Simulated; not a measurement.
A plane-wave DFT run (scalar-relativistic PAW potentials unless the input names others): input and command.

```yaml
crystal:
  lattice:
    - [2.45882792, 0.0, 0.0]
    - [0.6147192233, 3.8418048898, 0.0]
    - [0.0, 0.0, 25.9121866414]
  atoms:
    - { symbol: C, position: [0.718050856, 0.1280047339, 0.2894391008] }
    - { symbol: C, position: [0.2051619643, 0.1792175347, 0.3157635933] }
    - { symbol: C, position: [0.1796572662, 0.2816158682, 0.3683985619] }
    - { symbol: C, position: [0.6667683745, 0.332828669, 0.3947230545] }
    - { symbol: C, position: [0.6412636763, 0.4352270025, 0.4473580231] }
    - { symbol: C, position: [0.1283747847, 0.4864398033, 0.4736825157] }
    - { symbol: C, position: [0.1028700865, 0.5888381368, 0.5263174843] }
    - { symbol: C, position: [0.5899811948, 0.6400509376, 0.5526419769] }
    - { symbol: C, position: [0.5644764966, 0.7424492711, 0.6052769455] }
    - { symbol: C, position: [0.051587605, 0.7936620719, 0.6316014381] }
    - { symbol: C, position: [0.0260829068, 0.8960604054, 0.6842364067] }
    - { symbol: C, position: [0.5131940151, 0.9472732062, 0.7105608992] }
basis:
  ecutwfc: 420
kpoints:
  mp_grid: { grid: [11, 7, 1] }
hamiltonian:
  xc: pbesol
scf:
  occupations: { method: fermi_dirac, width: 0.3 }
  n_extra_bands: 0
  max_iter: 80
output:
  forces: true
  eigenvalues: true
  stress: true
efield:
  axis: 3
  dipole_correction: true
  ramp_width: 0.04
```

```bash
dft run input.yaml --threads 1 --pin off --max-ram 2560MiB --backend cpu --events-out ev --progress --plain --runs-dir out
```

Task: Will this input run?

Result: The program refuses it, because of too few bands (scf.n_extra_bands: not typed → 0). Also changed, but not at fault: scf.occupations: {"method": "gaussian", "width": 0.05} → {"method": "fermi_dirac", "width": 0.3}. With the sound run's settings it is accepted.

Abridged log:
```
Error: inconsistent input (scf.n_extra_bands, scf.occupations.method): n_bands = 24 leaves no empty band above the 24 bands per channel that the deck's 48 electrons occupy, and the occupations search for the Fermi level (a smearing at a finite width, or tetrahedra): a level found among occupied bands alone can fill a metal as an insulator; raise scf.n_extra_bands until at least 25 bands are solved (omitted, it auto-derives to 40) (see scf.n_extra_bands in the input reference)
```